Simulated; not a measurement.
# CaFe2As2 (I4/mmm): equation of state

The task here is to estimate one member of a computed series from the others.

Method: DFT PBE, scalar-relativistic, plane waves, PAW.

Spin polarisation is switched off on purpose; where the compound carries moments, volume, stiffness and gap are then not the real material's.

### Starting point

It takes space group I4/mmm (No. 139, tetragonal). The conventional cell has a = 3.980 Å, b = 3.980 Å, c = 10.421 Å, α = 90.00°, β = 90.00°, γ = 90.00°. Ca (site symmetry 4/mmm) is surrounded by 8 As at 3.16 Å and 8 Fe at 3.28 Å. Fe (site symmetry -4m2) has 4 As at 2.31 Å as nearest neighbours. As (site symmetry 4mm) has 4 Fe at 2.31 Å and 1 As at 2.88 Å and 4 Ca at 3.16 Å as nearest neighbours.

As a file:

```
CELL_PARAMETERS angstrom
0.00000 2.81444 5.21059
2.81445 0.00000 5.21059
2.81445 2.81444 0.00000
ATOMIC_POSITIONS crystal
Ca 0.50000 0.50000 0.50000
Fe 0.25000 0.25000 0.25000
Fe 0.75000 0.75000 0.75000
As 0.86186 0.86186 0.13814
As 0.13814 0.13814 0.86186
```

An earlier run at PBE left this cell at 16.509 Å³/atom and 0.02 GPa (12×12×12 mesh).

Volume factors to run: 0.980, 1.020, 0.960, 1.040.

The first run:

Contents of input.yaml:

```yaml
crystal:
  lattice:
    - [0.0, 2.7955540442, 5.1756193644]
    - [2.7955540442, 0.0, 5.1756193644]
    - [2.7955540442, 2.7955540442, 0.0]
  atoms:
    - { symbol: Ca, position: [0.5, 0.5, 0.5] }
    - { symbol: Fe, position: [0.25, 0.25, 0.25] }
    - { symbol: Fe, position: [0.75, 0.75, 0.75] }
    - { symbol: As, position: [0.8618648829, 0.8618648829, 0.1381351171] }
    - { symbol: As, position: [0.1381351171, 0.1381351171, 0.8618648829] }
basis:
  ecutwfc: 420
  ecutrho_ratio: 4
kpoints:
  mp_grid: { grid: [12, 12, 12] }
hamiltonian:
  xc: pbe
scf:
  occupations: { method: gaussian, width: 0.05 }
output:
  forces: true
  stress: true
  eigenvalues: true
relax:
  f_tol: 0.01
  max_steps: 40
  cell: { stress_tol: 0.1, fix: [volume] }
```

The run is started by

```
> dft run input.yaml --threads 2 --pin off --max-ram 5120MiB --backend cpu --events-out ev --progress --plain --runs-dir out
```

Among the steps run: Scaling the volume by 0.980; At 1.020 of the relaxed volume; Scaling the volume by 0.960; At 1.040 of the relaxed volume.

One table of the session follows, with a row left open; its other results are not shown here.

It belongs to the step «Energy and pressure against volume». 

```
volume (Å³/atom)  energy (meV/atom)  pressure (GPa)
          15.849               7.64            3.89
          16.179               1.82            1.80
          16.509               0.00            0.02
          16.840                  ?               ?
          17.170               6.07           -2.80
```

**Question.** Estimate the row for volume (Å³/atom) = 16.840.

Worked estimate for «energy (meV/atom)». A straight line through the neighbours (16.509, 0.00) and (17.170, 6.07) gives 0.00 + (6.07 − 0.00) × (16.840 − 16.509) / (17.170 − 16.509) = 3.04; a parabola fitted to 3 rows on both sides gives 1.42.

As computed: energy (meV/atom): 1.59; pressure (GPa): -1.52. In «energy (meV/atom)» the line misses by +1.45 and the parabola by -0.17.

To keep in mind: Warnings in the runs' records: structure snapped to symmetry.

Timing: 5 of the runs behind this (inputs of 5 atoms) took 53 to 83 s of wall time each (median 58 s), on 2 threads of Arm Neoverse V2. The hosts were shared, and the program was a development build.
